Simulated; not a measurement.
# Ag2O (Pn-3m): equation of state with a fit

A script is to give an equation of state with a fit; the system is Ag2O (Pn-3m).

Computed with the Python package of the program. Level of theory: DFT PBE+D4, plane waves, norm-conserving potentials.

**What is known from experiment.**

Ag₂O is cubic at ambient conditions, with silver linearly coordinated by two oxygen atoms and oxygen tetrahedrally coordinated by silver. Reference works give a cell edge of 4.72 Å [5][7]. Ag₂O contracts on warming, so the room-temperature edge is shorter than the edge at low temperature, by an amount of the order of 0.01 Å. The compiled density is 7.14 g/cm³ [11], between 2 and 3% below the density that follows from the compiled cell edge.

For the Ag–O bond, a reference work gives 2.05 Å [8], and Ag K-edge EXAFS on a reference compound gives 2.04 Å [10]. Both agree with the distance fixed by the cell edge. In a precipitated nanoparticulate powder on carbon-fibre paper, the room-temperature Ag–O peak lies at about 2.08 Å in R space [9]; this is a peak position, a less direct measure of the bond length.

Compiled standard entropies at 298 K are 120.9 ± 0.4 J/(K mol) [1], 29.09 cal/(K mol) [2] and 29.0 cal/(K mol) [3], equal to within about 1 J/(K mol) after conversion. The molar heat capacity at 298.15 K is given as 65.9 [5] and 65.86 J/(K mol) [6], and in an older compilation as 15.67 cal/(K mol) [4].

The Ag 3d₅/₂ binding energy is compiled as 367.9 ± 0.3 eV, with C 1s at 284.8 eV [13]. Precipitated powder measured with Al Kα radiation gives about 368.1 eV, some 0.5 eV below silver foil in the same work, which is taken there as confirming Ag(I) [9]. A compiled 368.6 eV [12] is doubtful: it belongs to an old energy scale with the metal at 366.8 eV, and so places the oxide above the metal, whereas the accepted shift is negative.

Diffuse reflectance of particles 100–400 nm in size gives an optical gap of about 1.34 eV from a Kubelka–Munk plot, with Ag₂O taken as an indirect-gap material [15]. The result depends on that choice, since a direct-gap plot of the same spectrum would normally give a higher energy. An older compiled gap is 1.5 eV [8]. The compiled dielectric constant at room temperature is 8.8 [14].

Sources

[1] a printed reference work, on thermochemical data of elements and inorganic compounds
[2] a printed reference work, on phase transition heats and entropies of elements and oxides
[3] a printed reference work, on thermochemical properties of inorganic silver and aluminium compounds
[4] a printed reference work, on standard thermodynamic formation data of inorganic substances
[5] a printed reference work, on properties of copper and silver oxides and magnesium semiconductors
[6] a printed reference work, on standard thermochemical data tables of common substances
[7] a printed reference work, on lattice match of ice-nucleating crystalline substrates
[8] a printed reference work, on properties of semiconductor and insulator catalysts
[9] "Fast operando spectroscopy tracking in situ generation of rich defects in silver nanocrystals for highly selective electrochemical CO2 reduction" (2021, doi:10.1038/s41467-021-20960-8)
[10] "Stable single atomic silver wires assembling into a circuitry-connectable nanoarray" (2021, doi:10.1038/s41467-021-21462-3)
[11] a printed reference work, on thermochemical and physical properties of inorganic compounds
[12] a printed reference work, on core-level binding energies of elements in compounds
[13] a printed reference work, on XPS reference data and peak fitting for silver
[14] a printed reference work, on alkali pnictide and copper silver chalcogenide semiconductors
[15] "Photocatalytic degradation of organic dye and tetracycline by ternary Ag2O/AgBr–CeO2 photocatalyst under visible-light irradiation" (2021, doi:10.1038/s41598-020-76997-0)

The runs below aren't set against these values.

## 1. The structure

It takes space group Pn-3m (No. 224, cubic). The conventional cell has a = 4.718 Å, b = 4.718 Å, c = 4.718 Å, α = 90.00°, β = 90.00°, γ = 90.00°. Ag (site symmetry -3m) is surrounded by 2 O at 2.04 Å. O (site symmetry -43m) is surrounded by 4 Ag at 2.04 Å.

No structure file is read: the coordinates are typed or built in the script.

## 2. The script

Contents of run_eos.py:

```python
# -*- coding: utf-8 -*-
"""Energy against volume for Ag2O, with a fit."""

import warnings

import dft as az
import numpy as np
from pymatgen.analysis.eos import EOS

VECTORS = np.array([
    [4.718, 0.0, 0.0],
    [0.0, 4.718, 0.0],
    [0.0, 0.0, 4.718],
])
SITES = [
    ("Ag", (0.25, 0.25, 0.25)),
    ("Ag", (0.25, 0.75, 0.75)),
    ("Ag", (0.75, 0.75, 0.25)),
    ("Ag", (0.75, 0.25, 0.75)),
    ("O", (0.0, 0.0, 0.0)),
    ("O", (0.5, 0.5, 0.5)),
]


def on_lattice(cell):
    crystal = az.Crystal(lattice=az.Lattice.of(cell))
    for symbol, position in SITES:
        crystal = crystal.atom(symbol, position)
    return crystal


def main():
    warnings.simplefilter("ignore", az.DeckWarning)

    # uniform scaling of the cell
    volumes, energies = [], []
    for scale in np.linspace(0.92, 1.08, 7):
        cell = VECTORS * scale ** (1 / 3)
        calculation = (
            on_lattice(cell).calculation()
            .pseudopotentials("nc")
            .functional("pbe", dispersion="D4")
            .occupations("fermi_dirac")
            .accuracy("low")
            .kpoints(4, 4, 4)
        )
        data = calculation.run(threads=1, backend="cpu").report
        volumes.append(abs(np.linalg.det(cell)) / len(SITES))
        energies.append(data["free_energy_ev"] / len(SITES))
        print(f"V = {volumes[-1]:8.4f} A^3/atom  F = {energies[-1]:.5f} eV/atom")

    for form in ["birch_murnaghan", "murnaghan", "pourier_tarantola"]:
        fit = EOS(eos_name=form).fit(volumes, energies)
        print(f"{form:18s} V0 {fit.v0:8.4f} A^3/atom  B0 {fit.b0_GPa:7.1f} GPa  B1 {fit.b1:5.2f}")


if __name__ == "__main__":
    main()
```

## 3. The calls as engine input

The engine receives this input (first run):

```yaml
crystal:
  lattice:
    - [4.588674082100563, 0.0, 0.0]
    - [0.0, 4.588674082100563, 0.0]
    - [0.0, 0.0, 4.588674082100563]
  atoms:
    - { symbol: Ag, position: [0.25, 0.25, 0.25] }
    - { symbol: Ag, position: [0.25, 0.75, 0.75] }
    - { symbol: Ag, position: [0.75, 0.75, 0.25] }
    - { symbol: Ag, position: [0.75, 0.25, 0.75] }
    - { symbol: O, position: [0.0, 0.0, 0.0] }
    - { symbol: O, position: [0.5, 0.5, 0.5] }
accuracy: low
kpoints:
  mp_grid:
    grid: [4, 4, 4]
hamiltonian:
  xc: pbe
  dispersion: d4
  pseudopotentials:
    kind: nc
scf:
  occupations:
    method: fermi_dirac
```

## 4. Launch

Run with:

```sh
$ python run_eos.py
```

The log of the run:

```text
V =  16.1031 A^3/atom  F = -2964.29354 eV/atom
V =  16.5699 A^3/atom  F = -2964.31987 eV/atom
V =  17.0366 A^3/atom  F = -2964.33675 eV/atom
V =  17.5034 A^3/atom  F = -2964.34560 eV/atom
V =  17.9702 A^3/atom  F = -2964.34760 eV/atom
V =  18.4369 A^3/atom  F = -2964.34378 eV/atom
V =  18.9037 A^3/atom  F = -2964.33502 eV/atom
birch_murnaghan    V0  17.8863 A^3/atom  B0    78.7 GPa  B1  5.16
murnaghan          V0  17.8876 A^3/atom  B0    78.6 GPa  B1  5.00
pourier_tarantola  V0  17.8846 A^3/atom  B0    78.9 GPa  B1  5.36
```

Run time: 87 s. Hardware: 1 thread of Arm Neoverse V2, shared host; peak memory 0.7 GiB.

## 5. What changed from run to run

The engine's inputs for some of the other runs:

Run 2, against run 1:

```diff
@@ -3,3 +3,3 @@
-    - [4.588674082100563, 0.0, 0.0]
-    - [0.0, 4.588674082100563, 0.0]
-    - [0.0, 0.0, 4.588674082100563]
+    - [4.63258750709818, 0.0, 0.0]
+    - [0.0, 4.63258750709818, 0.0]
+    - [0.0, 0.0, 4.63258750709818]
```

Run 4, against run 1:

```diff
@@ -3,3 +3,3 @@
-    - [4.588674082100563, 0.0, 0.0]
-    - [0.0, 4.588674082100563, 0.0]
-    - [0.0, 0.0, 4.588674082100563]
+    - [4.718, 0.0, 0.0]
+    - [0.0, 4.718, 0.0]
+    - [0.0, 0.0, 4.718]
```

Run 7, against run 1:

```diff
@@ -3,3 +3,3 @@
-    - [4.588674082100563, 0.0, 0.0]
-    - [0.0, 4.588674082100563, 0.0]
-    - [0.0, 0.0, 4.588674082100563]
+    - [4.8405999098523935, 0.0, 0.0]
+    - [0.0, 4.8405999098523935, 0.0]
+    - [0.0, 0.0, 4.8405999098523935]
```

## 6. What each run gave

From the records of these 7 runs:

| run | volume (Å³/atom) | energy from run 5 (meV/atom) | SCF cycles | CPU time (s) |
| --- | --- | --- | --- | --- |
| 1 | 16.103 | 54.06 | 9 | 11 |
| 2 | 16.570 | 27.74 | 8 | 12 |
| 3 | 17.037 | 10.86 | 9 | 12 |
| 4 | 17.503 | 2.00 | 9 | 12 |
| 5 | 17.970 | 0.00 | 9 | 13 |
| 6 | 18.437 | 3.82 | 9 | 13 |
| 7 | 18.904 | 12.58 | 9 | 13 |

Energies are free energies F = E - TS of the smeared occupations. 

## 7. Results

```
                      quantity           value
                 runs compared               7
               range of energy  54.06 meV/atom
lowest point, volume (Å³/atom)          17.970
      equilibrium volume (fit)   17.89 Å³/atom
            bulk modulus (fit)          79 GPa
```

**Reading.** A third-order Birch-Murnaghan fit through the 7 points has its minimum at 17.89 Å³ an atom, 2.2 % above the typed cell, with a bulk modulus of 79 GPa and dB/dP = 5.2. From that minimum the energy rises by 54.2 meV an atom on the compressed side and 12.7 meV on the expanded side. What to keep in mind:
- The gap on the mesh is very small: a semilocal functional closes or nearly closes the gap of many narrow semiconductors.
